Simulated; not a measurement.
Crystal: ZnCdSeS.

```
Cd Se Zn S
1.0
     4.10752    0.00000    0.00000
    -2.05376    3.55722    0.00000
     0.00000    0.00000    6.82765
Cd Se Zn S
1 1 1 1
Direct
  0.00000 0.00000 0.51697
  0.33333 0.66667 0.35357
  0.33333 0.66667 0.98950
  0.00000 0.00000 0.89196
```

The cell comes from a database or a generator and needn't be the stable form of this composition.

Base run:

| Quantity | Value |
| --- | --- |
| Program | unnamed code |
| Functional | HSE06 |
| Potentials or basis | built-in PAW |
| Cutoff | 420 eV (not typed: the program's choice for these potentials) |
| k mesh | 6 × 6 × 4 |
| Occupations | fermi-dirac, width 0.05 eV |
| Spin | no spin polarisation |

Its results: band gap on the k mesh 1.57 eV, direct; pressure -1.6 GPa; largest force 0.083 eV/Å.

The run is repeated on the same cell with these changes: functional from HSE06 to PBE0. What comes out?

Band gap on the k mesh 2.19 eV, direct; pressure -1.7 GPa; largest force 0.083 eV/Å.

Caveats: the PAW data sets come from PBE, with cores solved anew for the run's functional, which leaves a small shift of forces and pressure; the thresholds are loose for stress.

Wall times with 4 atoms in the input: PBE0 band structure, 2.2 min; HSE06 band structure, 3.3 min. They ran on one NVIDIA H100 GPU, with 2 threads of AMD EPYC 7R13 (Zen 3). This isn't a like-for-like benchmark. The hosts were shared with other jobs. The program was a development build.
